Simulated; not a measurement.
Wanted: the native input for a run.

```yaml
Task: relaxation of cell and atoms
Functional: BLYP
Potentials_or_basis: built-in PAW
Cutoff: "420 eV (not typed: the program's choice for these potentials)"
k_mesh: 9 × 9 × 1
Occupations: fermi-dirac, width 0.05 eV
Spin: no spin polarisation
```

The system is Te2Mo, a slab with vacuum.

```
Te Mo
1.0
     3.56138    0.00000    0.00000
    -1.78069    3.08425    0.00000
     0.00000    0.00000   38.99027
Te Mo
8 4
Direct
  0.33333 0.66667 0.32822
  0.33333 0.66667 0.95182
  0.66667 0.33333 0.14008
  0.66667 0.33333 0.76363
  0.66667 0.33333 0.04818
  0.66667 0.33333 0.67178
  0.33333 0.66667 0.23637
  0.33333 0.66667 0.85992
  0.66667 0.33333 0.28234
  0.66667 0.33333 0.90586
  0.33333 0.66667 0.09414
  0.33333 0.66667 0.71766
```

The input as run:

input.yaml

```yaml
crystal:
  lattice:
    - [3.5613831954, 0.0, 0.0]
    - [-1.7806915977, 3.0842483198, 0.0]
    - [0.0, 0.0, 38.99026814]
  atoms:
    - { symbol: Te, position: [0.3333333333, 0.6666666667, 0.32822317] }
    - { symbol: Te, position: [0.3333333333, 0.6666666667, 0.95181809] }
    - { symbol: Te, position: [0.6666666667, 0.3333333333, 0.14008092] }
    - { symbol: Te, position: [0.6666666667, 0.3333333333, 0.76363067] }
    - { symbol: Te, position: [0.6666666667, 0.3333333333, 0.04818191] }
    - { symbol: Te, position: [0.6666666667, 0.3333333333, 0.67177683] }
    - { symbol: Te, position: [0.3333333333, 0.6666666667, 0.23636933] }
    - { symbol: Te, position: [0.3333333333, 0.6666666667, 0.85991908] }
    - { symbol: Mo, position: [0.6666666667, 0.3333333333, 0.282338] }
    - { symbol: Mo, position: [0.6666666667, 0.3333333333, 0.90585884] }
    - { symbol: Mo, position: [0.3333333333, 0.6666666667, 0.09414116] }
    - { symbol: Mo, position: [0.3333333333, 0.6666666667, 0.717662] }
hamiltonian:
  xc: blyp
  pseudopotentials: { kind: paw }
kpoints:
  mp_grid: { grid: [9, 9, 1] }
scf:
  occupations: { method: fermi_dirac, width: 0.05 }
output:
  forces: true
  stress: true
  eigenvalues: true
relax:
  f_tol: 0.01
  max_steps: 40
  cell: { stress_tol: 0.05 }
```

Potentials or basis: built-in PAW.

Command:

```sh
$ dft run input.yaml --threads 4 --pin off --max-ram 11264MiB --backend cpu --events-out ev --progress --plain --runs-dir out
```

It gave:

* Relaxed volume: 41.21 Å³/atom
* Relaxed cell: a = 3.676 Å, b = 3.676 Å, c = 42.261 Å, α = 90.00°, β = 90.00°, γ = 120.00°
* Space group after relaxing (to 0.05 Å): P-3m1 (No. 164)
* Energy gained by relaxing: 54.7 meV/atom
* Ionic steps: 25
* Largest force after relaxing: 0.006 eV/Å
* Band gap on the k mesh: 0.86 eV, direct

Caveat: the volume moved by over 15 %; odd divisions of the mesh miss points on the zone boundary, where band edges often lie, so the gap on the mesh can be too wide; the plane-wave basis is chosen anew once the cell has moved, so the energies of steps on either side of that aren't comparable; spin-orbit coupling is left out, which moves the levels of the heavy elements; the PAW data sets come from PBE, with cores solved anew for the run's functional, which leaves a small shift of forces and pressure; without dispersion, layers of such crystals drift apart on relaxing, which shifts levels and gaps; volumes and pressures include the vacuum.

It took 6.4 min on 4 threads of Arm Neoverse V1, on a shared host, peak memory 1.7 GiB.
